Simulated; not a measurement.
Crystal: CrBr2.

```
Br Cr
1.0
     3.74467   -1.83106    0.00000
     3.74467    1.83106    0.00000
    -0.72685    0.00000    6.46595
Br Cr
2 1
Cartesian
  2.0956 0.0000 4.9579
  4.6669 0.0000 1.5080
  0.0000 0.0000 0.0000
```

The cell is a database's computed one.

Alike in all runs: program unnamed; functional PBE; potentials or basis built-in PAW; cutoff 420 eV (not typed: the program's choice for these potentials); k mesh 8 × 8 × 4; occupations fermi-dirac, width 0.05 eV.

The same cell was started in several ways:

```tsv
start	free energy over the lowest (meV/atom)	net moment (μB)	site or absolute moments (μB)	gap
collinear spin, random start of up to 0.36 μB	0.0	4.00	Br -0.02; Cr +3.51	0.51 eV
no spin polarisation	776.0	-	-	none (metal or under the smearing width)
collinear spin, ferromagnetic start of up to 3 μB	0.0	4.00	Br -0.02; Cr +3.51	0.51 eV
```

Allowing spin polarisation gains 776 meV/atom. A still lower state may exist.

Caveats: semilocal functionals often make such compounds metallic where correlation or magnetic order opens a gap, which also shifts bond lengths (some runs).

Cost: 3 timed runs behind this (PBE single point; inputs of 3 atoms) needed 8.9 to 20 s of wall time each, on 2 threads of Arm Neoverse N1. Launch command: `dft run input.yaml --threads 2 --pin off --max-ram 5632MiB --backend cpu --events-out ev --progress --plain --runs-dir out`. The hosts were shared, and the program was a development build.
